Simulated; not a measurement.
# Mo: energies, forces and stress near the listed structure, part 2 of 2

A set of self-consistent runs on Mo under further strains and shifts, swapped elements, distortions that keep the symmetry, other functionals, to map its energy surface near the listed cell.

DFT PBEsol, scalar-relativistic, plane waves, PAW. Earlier steps stand in the parts before.

### Step 7. One element swapped, cell strained: Mo → Pd

The input, input.yaml:

```yaml
crystal:
  lattice:
    - [0.0, 1.9772658539, 1.9772658539]
    - [1.9772658539, 0.0, 1.9772658539]
    - [1.9772658539, 1.9772658539, 0.0]
  atoms:
    - { symbol: Pd, position: [0.0, 0.0, 0.0] }
basis:
  ecutwfc: 420
kpoints:
  mp_grid: { grid: [18, 18, 18] }
hamiltonian:
  xc: pbesol
scf:
  occupations: { method: gaussian, width: 0.1 }
output:
  forces: true
  stress: true
  eigenvalues: true
  write_density: true
  write_potential: true
  elf: true
  volumetric_format: npy
```

Run with:

```bash
dft run input.yaml --threads 1 --pin off --max-ram 1331MiB --backend cpu --events-out ev --progress --plain --runs-dir out
```

What it wrote:

```text
Warning: RAYON_NUM_THREADS=1 ignored (pool sized by the plan → 1); use --threads N
Engine: dft, x86_64-unknown-linux-gnu
Pseudopotentials: kind: paw
Pseudopotential: Pd, paw, valence charge 18, recommended cutoff 420 eV (normal), Pd.paw
Functional definition: PBEsol
  exchange = pbesol_x
  correlation = pbesol_c
Crystal: 1 atoms, lattice volume = 15.461 Å³
Basis set: ecut = 420 eV, 307 PW (Γ), exchange–correlation on 40×40×40 points (8 copies of the dense FFT grid, shifted against one another)
Bands: 13, of which v1, the nominal top of the filled ones, is band 9 counted from 1 (8 counted from 0)
Symmetry: 48 space group operations
Space group: Fm-3m (ITA 225), of the structure as read, at distance tolerance 2.5e-5 Å
k-points: 195 of 5832
Non-local potential: Pd, projectors of the file, l = 0: 2, l = 1: 2, l = 2: 2, l = 3: 1
PAW form: soft (Blöchl's): semilocal exchange-correlation on the pseudo side does not see the compensation charge
PAW frozen core: Pd, regenerated for the run's functional, and the local potential with it (the file was generated under x = pbe(κ = 0.804, μ = 0.2195149727645171), c = pbe(β = 0.06672455060314922))
PAW one-centre angular grid: Pd, 590 points (default); XC on 64 Gauss nodes
Initial density: superposition of atomic densities (neutral atoms: chi_scale 0, normalization atom), corrected by the library's trained network
Initial wavefunctions: pseudopotential atomic-orbital guess
Functional: x = pbesol(κ = 0.804, μ = 0.12345679012345678), c = pbesol(β = 0.046)
SCF iter   1: F=—  HF=-6906.627436 eV  |F-HF|=—  |Δ(HF+E_count)|=         —  Δρ=1.10e-2  dr2=1.53e-2  ethr=1.77e-3  ⟨swp⟩=5.0  Hψ=14649  notcnv=0
preconditioner: auto → none  [metal: Δε(μ)=0.008 eV  Ē_g=13.686 eV  σ=0.100 eV  W_gap=0.04  n_scr=8 (ndim 8)  ℏωp=29.9 eV  f_vac=0.000  D(μ)=2.47/eV (n_scr^D=50)  sad-step TF]
SCF iter   2: F=—  HF=-6906.623458 eV  |F-HF|=—  |Δ(HF+E_count)|=   3.98e-3  Δρ=3.06e-3  dr2=8.09e-4  ethr=8.48e-5  ⟨swp⟩=1.0  Hψ=4106  notcnv=0
SCF iter   3: F=—  HF=-6906.623243 eV  |F-HF|=—  |Δ(HF+E_count)|=   2.16e-4  Δρ=7.68e-4  dr2=2.13e-5  ethr=4.50e-6  ⟨swp⟩=2.1  Hψ=3204  notcnv=0
SCF iter   4: F=—  HF=-6906.623245 eV  |F-HF|=—  |Δ(HF+E_count)|=   2.24e-6  Δρ=7.50e-5  dr2=5.00e-7  ethr=1.18e-7  ⟨swp⟩=2.1  Hψ=4011  notcnv=0
iter 5 did not close the SCF: its close was put off for the readings that it lacked (scf_convergence_deferred on its scf_iter line)
SCF iter   5: F=-6906.623245 eV  HF=-6906.623245 eV  |F-HF|=2.06e-9  |Δ(HF+E_count)|=   2.43e-7  Δρ=7.39e-6  dr2=2.79e-9  ethr=2.78e-9  ⟨swp⟩=2.0  Hψ=4112  notcnv=0
SCF iter   6: F=-6906.623245 eV  HF=-6906.623245 eV  |F-HF|=8.37e-11  |Δ(HF+E_count)|=   1.08e-9  Δρ=9.98e-7  dr2=1.02e-10  ethr=1.55e-11  ⟨swp⟩=3.8  Hψ=11786  notcnv=0
SCF 1 converged in 6 iterations: F = -6906.623245 eV  dr2 = 1.02e-10
SCF converged after 6 iterations
Free energy (F): -6906.623245 eV
Harris-Foulkes:  -6906.623245 eV  (|F-HF|=8.37e-11)
Internal energy: -6906.610771 eV  (E = F + TS)
E sigma→0 (E₀):  -6906.617008 eV
Entropy (-TS):   -0.012474 eV (-12.474 meV/atom)
Fermi energy:    18.428541 eV
--- Per-component energies (eV) ---
  E_band       = -158.306769
  E_kinetic    = 512.132764
  E_local      = -1814.013627  (includes V_loc(G=0)·N_el)
  E_nonlocal   = 219.334997
  E_hartree    = 732.014500
  E_xc         = -167.088175
  E_vxc        = -210.378644  (∫ρ·V_xc dr)
  E_paw        = -3684.725202  (= ΣΔE_a)
  E_vpaw       = -329.412005  (= ΣTr[D̂ρ^β])
  E_aug_tail   = 0.000210  (compensation charges beyond the density's cutoff)
  E_ewald      = -2704.568762
  E_core_change = 0.302524  (= ΣΔE_core)
  E_smearing   = -0.012474  (= −TS)
  E_closure    = -0.000000  (closes the sum)
  Σ components = -6906.623245   (vs F -6906.623245, Δ=0.00e0)
--- Forces (eV/Å), atoms counted from 1 ---
  atom   1  Pd    -0.00000000     0.00000000     0.00000000
  max |Σ_I F_I| component: 2.47e-32 eV/Å
--- Stress (GPa, compression-positive) ---
      -10.558006      -0.000000       0.000000
       -0.000000     -10.558006       0.000000
        0.000000       0.000000     -10.558006
  P = ⅓ Tr σ = -10.5580 GPa (-105.580 kbar)
--- Band table (eV; the first three rows and the last of 195) ---
  k-point 0: bands = ["-65.5032", "-31.0518", "-31.0518", "-31.0518", "11.5335", "15.7773", "15.7773", "15.7773", "17.2914", "17.2914", "35.3409", "39.7943", "39.7943"]
  k-point 1: bands = ["-65.5019", "-31.0624", "-31.0533", "-31.0533", "11.6418", "15.7399", "15.8141", "15.8141", "17.2739", "17.2739", "35.4469", "39.0691", "39.9093"]
  k-point 2: bands = ["-65.4981", "-31.0931", "-31.0577", "-31.0577", "11.9554", "15.6463", "15.9103", "15.9103", "17.2375", "17.2375", "35.6636", "37.5917", "40.2395"]
  k-point 194: bands = ["-65.4445", "-31.3001", "-31.2655", "-31.1852", "14.3520", "14.9315", "15.6273", "17.2552", "18.6973", "26.2655", "27.7078", "28.3059", "29.6557"]
```

Wall time 5 s (1 thread of an x86-64 CPU, shared host); peak memory 0.33 GiB.

The maps below are laid out on this run's own conventional cell (a, b, c = 3.955, 3.955, 3.955 Å).

Density in a lattice plane of the grid's cell (edges 3.95 and 3.95 Å, at 0.000 of the third edge), which holds Pd.

Values in e/Å³, 12 rows by 12 columns:
```
11.55  8.64  3.06  0.55  0.22  0.15  0.13  0.15  0.22  0.55  3.07  8.63
 4.72  3.06  1.04  0.35  0.23  0.22  0.23  0.22  0.23  0.35  1.03  3.07
 0.69  0.55  0.35  0.28  0.35  0.55  0.69  0.55  0.35  0.28  0.35  0.55
 0.23  0.22  0.23  0.35  1.04  3.06  4.72  3.07  1.03  0.35  0.23  0.22
 0.13  0.15  0.22  0.55  3.06  8.64 11.55  8.63  3.07  0.55  0.22  0.15
 0.12  0.13  0.23  0.69  4.72 11.55 13.88 11.55  4.72  0.69  0.23  0.13
 0.13  0.15  0.22  0.55  3.07  8.63 11.55  8.64  3.06  0.55  0.22  0.15
 0.23  0.22  0.23  0.35  1.03  3.07  4.72  3.06  1.04  0.35  0.23  0.22
 0.69  0.55  0.35  0.28  0.35  0.55  0.69  0.55  0.35  0.28  0.35  0.55
 4.72  3.07  1.03  0.35  0.23  0.22  0.23  0.22  0.23  0.35  1.04  3.06
11.55  8.63  3.07  0.55  0.22  0.15  0.13  0.15  0.22  0.55  3.06  8.64
13.88 11.55  4.72  0.69  0.23  0.13  0.12  0.13  0.23  0.69  4.72 11.55
```
Columns run along the first of these edges and rows up along the second, over one cell in 12 and 12 even steps from the bottom left corner. Atoms in the plane (fractional): Pd at (0.00, 0.00), Pd at (0.50, 0.50).

ELF in the same plane.

Ten even steps from '0' (0.15) to '9' (0.56):
```
357996310000000001369975
889975210000000001257898
999752110000000001125799
876421111001110011112467
332111111123332111111123
110011112467876421111001
000001125799999752110000
000001257998889875210000
000001369975357996310000
000001379963136997310000
000001369975357996310000
000001257898889975210000
000001125799999752110000
110011112467876421111001
332111111123332111111123
876421111001110011112467
999752110000000001125799
889875210000000001257998
357996310000000001369975
136997310000000001379963
```
Columns run along the first of these edges and rows up along the second, over one cell in 24 and 20 even steps from the bottom left corner. Atoms in the plane (fractional): Pd at (0.00, 0.00), Pd at (0.50, 0.50).

Both are smooth fields of the valence electrons: close to the nuclei they are not physical.

### Step 8. A distortion that keeps the symmetry

What differs from the listed cell: strain xx, yy, zz, yz, xz, xy = +2.5, +2.5, +2.5, +0.0, +0.0, +0.0 %.

The input, input.yaml:

```yaml
crystal:
  lattice:
    - [0.0, 2.06555635, 2.06555635]
    - [2.06555635, 0.0, 2.06555635]
    - [2.06555635, 2.06555635, 0.0]
  atoms:
    - { symbol: Mo, position: [0.0, 0.0, 0.0] }
basis:
  ecutwfc: 420
kpoints:
  mp_grid: { grid: [18, 18, 18] }
hamiltonian:
  xc: pbesol
scf:
  occupations: { method: gaussian, width: 0.1 }
output:
  forces: true
  stress: true
  eigenvalues: true
```

Run with:

```bash
dft run input.yaml --threads 1 --pin off --max-ram 1331MiB --backend cpu --events-out ev --progress --plain --runs-dir out
```

What it wrote (excerpt; [...] marks lines left out):

```text
Warning: RAYON_NUM_THREADS=1 ignored (pool sized by the plan → 1); use --threads N
[...]
[... 3 set-up lines as earlier in the session ...]
[...]
Crystal: 1 atoms, lattice volume = 17.625 Å³
Basis set: ecut = 420 eV, 331 PW (Γ), exchange–correlation on 40×40×40 points (8 copies of the dense FFT grid, shifted against one another)
Bands: 11, of which v1, the nominal top of the filled ones, is band 7 counted from 1 (6 counted from 0)
[... 2 set-up lines as earlier in the session ...]
k-points: 195 of 5832
[...]
SCF iter   1: F=—  HF=-4896.855533 eV  |F-HF|=—  |Δ(HF+E_count)|=         —  Δρ=2.80e-3  dr2=3.40e-4  ethr=1.77e-3  ⟨swp⟩=4.9  Hψ=12528  notcnv=0
[...]
SCF iter   6: F=-4896.855855 eV  HF=-4896.855855 eV  |F-HF|=6.87e-10  |Δ(HF+E_count)|=   1.71e-8  Δρ=4.88e-6  dr2=1.25e-9  ethr=3.70e-10  ⟨swp⟩=3.0  Hψ=7741  notcnv=0
[...]
SCF converged after 6 iterations
Free energy (F): -4896.855855 eV
[...]
E sigma→0 (E₀):  -4896.852155 eV
Entropy (-TS):   -0.007400 eV (-7.400 meV/atom)
Fermi energy:    17.786857 eV
[...]
--- Forces (eV/Å), atoms counted from 1 ---
  atom   1  Mo    -0.00000000     0.00000000     0.00000000
[...]
--- Stress (GPa, compression-positive) ---
      -25.167004       0.000000       0.000000
        0.000000     -25.167004      -0.000000
        0.000000      -0.000000     -25.167004
  P = ⅓ Tr σ = -25.1670 GPa (-251.670 kbar)
--- Band table (eV; the first three rows and the last of 195) ---
  k-point 0: bands = ["-42.8914", "-16.4189", "-16.4189", "-16.4189", "11.3366", "17.2087", "17.2087", "17.2087", "19.5260", "19.5260", "30.7269"]
[...]
```

Wall time 4.1 s (1 thread of an x86-64 CPU, shared host); peak memory 0.33 GiB.

### Step 9. A further run, with the input changed

Edit input.yaml of step 8 so:

```diff
@@ -8,3 +8,3 @@
 basis:
-  ecutwfc: 420
+  ecutwfc: "120 eV"
 kpoints:
@@ -15,5 +15,6 @@
   occupations: { method: gaussian, width: 0.1 }
+  max_iter: 60
 output:
   forces: true
+  eigenvalues: true
   stress: true
-  eigenvalues: true
```

Run with:

```bash
dft run input.yaml --threads 1 --pin off --max-ram 1331MiB --backend cpu --events-out ev --progress --plain --runs-dir out
```

What it wrote (excerpt; [...] marks lines left out):

```text
Warning: basis.ecutwfc = 120 eV is below the records' recommended 420 eV, and the density's cutoff is lower with it unless basis.ecutrho_ratio is high enough to keep the records' density cutoff: compare with a run at a higher cutoff
Warning: RAYON_NUM_THREADS=1 ignored (pool sized by the plan → 1); use --threads N
[...]
[... 3 set-up lines as earlier in the session ...]
[...]
Crystal: 1 atoms, lattice volume = 17.625 Å³
Basis set: ecut = 120 eV, 59 PW (Γ), exchange–correlation on 24×24×24 points (8 copies of the dense FFT grid, shifted against one another)
Bands: 11, of which v1, the nominal top of the filled ones, is band 7 counted from 1 (6 counted from 0)
[... 2 set-up lines as earlier in the session ...]
k-points: 195 of 5832
[...]
SCF iter   1: F=—  HF=-4861.829197 eV  |F-HF|=—  |Δ(HF+E_count)|=         —  Δρ=3.41e-1  dr2=1.45e1  ethr=1.77e-3  ⟨swp⟩=3.6  Hψ=9709  notcnv=0
[...]
SCF iter   6: F=-4853.107031 eV  HF=-4853.107031 eV  |F-HF|=2.95e-9  |Δ(HF+E_count)|=   1.66e-7  Δρ=1.22e-5  dr2=1.53e-8  ethr=7.14e-10  ⟨swp⟩=4.5  Hψ=8536  notcnv=0
[...]
SCF converged after 6 iterations
Free energy (F): -4853.107031 eV
[...]
E sigma→0 (E₀):  -4853.104644 eV
Entropy (-TS):   -0.004773 eV (-4.773 meV/atom)
Fermi energy:    19.163320 eV
[...]
--- Forces (eV/Å), atoms counted from 1 ---
  atom   1  Mo    -0.00000000     0.00000000    -0.00000000
[...]
--- Stress (GPa, compression-positive) ---
      -92.791479      -0.000000       0.000000
       -0.000000     -92.791479       0.000000
        0.000000      -0.000000     -92.791479
  P = ⅓ Tr σ = -92.7915 GPa (-927.915 kbar)
--- Band table (eV; the first three rows and the last of 195) ---
  k-point 0: bands = ["-51.2635", "-20.6526", "-20.6526", "-20.6526", "11.3419", "17.1758", "17.1758", "17.1758", "20.5706", "20.5706", "31.8690"]
[...]
```

Wall time 2.4 s (1 thread of an x86-64 CPU, shared host); peak memory 0.28 GiB.

### Step 10. Checking the result

The program finished normally, with warnings (cutoff below recommended). It gives a pressure of -93 GPa, far from the sound run.

Look at the input: basis.ecutwfc is 120 eV. The cutoff lies far under what these potentials need. The potentials' recommended cutoff is 420 eV.

The way back: set basis.ecutwfc to 420.

```
    run     ending   energy change  pressure (GPa)  gap (eV)  force (eV/Å)  cycles   time
 step 8  converged               0           -25.2      0.00          0.00       6  4.1 s
altered  converged  +43.75 eV/atom           -92.8      0.00          0.00       6  2.4 s
```

Changing the cutoff moves the energy by +43.75 eV/atom, and the pressure goes from -25.2 to -92.8 GPa. The lower cutoff gives the higher energy: the smaller basis describes the state less well. The log warns that the cutoff is under what these potentials recommend, so the shift is basis error. Cost: 2.4 s against 4.1 s.

### Step 11. Results

What follows sums up all 2 parts.

| step | case | energy (meV/atom) | pressure (GPa) | largest force (eV/Å) | gap on the mesh (eV) |
| --- | --- | --- | --- | --- | --- |
| 2 | functional and cell changed: LDA | n/a | -24.0 | 0.00 | 0.00 |
| 3 | a change within a subgroup | +0.0 | -19.7 | 0.00 | 0.00 |
| 4 | a distortion that keeps the symmetry | -68.7* | 8.9 | 0.00 | 0.00 |
| 7 | one element swapped, cell strained: Mo → Pd | n/a | -10.6 | 0.00 | 0.00 |
| 8 | a distortion that keeps the symmetry | +101.8* | -25.2 | 0.00 | 0.00 |

Energies are counted from step 3, with the smearing taken to zero; a star marks another k mesh, which can shift energies by itself, so starred rows don't rank against the others. Other atoms or functionals have another zero of energy (n/a). A gap of 0.00 means none on the mesh at this level.

In words: The distorted cells of the listed formula and level show no gap on the mesh.
